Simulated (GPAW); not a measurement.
The system is LiO.

```
O Li
1.0
     2.67161    0.00000    0.00000
     0.00000    2.67161    0.00000
     0.00000    0.00000    2.13188
O Li
1 1
Direct
  0.50000 0.50000 0.50000
  0.00000 0.00000 0.00000
```

The cell comes from a database or a generator and needn't be the stable form of this composition.

Base run:

| Item | Value |
| --- | --- |
| Program | GPAW 26.7.0 |
| Functional | LDA |
| Potentials or basis | JTH PAW 2.0, LDA |
| Cutoff | 600 eV |
| Basis | pw |
| k mesh | 8 × 8 × 10 |
| Occupations | fermi-dirac, width 0.05 eV |
| Spin | no spin polarisation |

Its results: band gap on the k mesh none (metal or under the smearing width); pressure -10.5 GPa.

Q: The run is repeated on the same cell with these changes: functional from LDA to PBE; potentials or basis from JTH PAW 2.0, LDA to GPAW PAW data sets (gpaw-data 1.2.1); cutoff from 600 eV to 650 eV; valence electrons from 9 to 7. What comes out?

A: Band gap on the k mesh none (metal or under the smearing width); pressure -2.1 GPa.

Caveats: the cutoff is short for stress and forces, so pressures can be off by a GPa or more; an odd number of electrons without spin polarisation forces a metal; a magnetic or distorted state may lie lower; the program truncates these outside data sets (some runs).

Wall time of the runs with 2 atoms in the input: PBE single point, 10 s; LDA single point, 11 s. They ran on one thread of Arm Neoverse V1. This isn't a like-for-like benchmark. The hosts were shared, so the times are rough.
